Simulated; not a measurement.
HgTe: the effect of functional

Crystal: HgTe.

```
Hg Te
1.0
    -3.00444    3.00444    1.53833
     3.00444   -3.00444    1.53833
     3.00444    3.00444   -1.53833
Hg Te
1 1
Direct
  0.75000 0.25000 0.50000
  0.00000 0.00000 0.00000
```

Measurements of this composition are mostly on another form, of space group No. 216.

The cell isn't the ideal one: volume scaled by 0.96.

Alike in all runs:

- Program: an electronic-structure code
- Task: single point
- Potentials or basis: all-electron LAPW, scalar-relativistic
- Cutoff: 214 eV (chosen from the basis error)
- Basis error allowed: 0.001 eV/atom
- k mesh: 10 × 10 × 10
- Occupations: fermi-dirac, width 0.05 eV
- Spin: no spin polarisation

Problem. One run gave: pressure 0.8 GPa. Which functional did it use?
A. LDA
B. PBEsol
C. r2SCAN

Solution. C.

| functional | pressure (GPa) |
| --- | --- |
| LDA | -3.3 |
| PBEsol | -1.7 |
| r2SCAN | 0.8 |

Wall time of the runs with 2 atoms in the input: LDA single point, 57 s; PBEsol single point, 62 s; r2SCAN single point, 69 s. They ran on one thread of Arm Neoverse V2. This isn't a like-for-like benchmark. The hosts were shared, and the program was a development build.
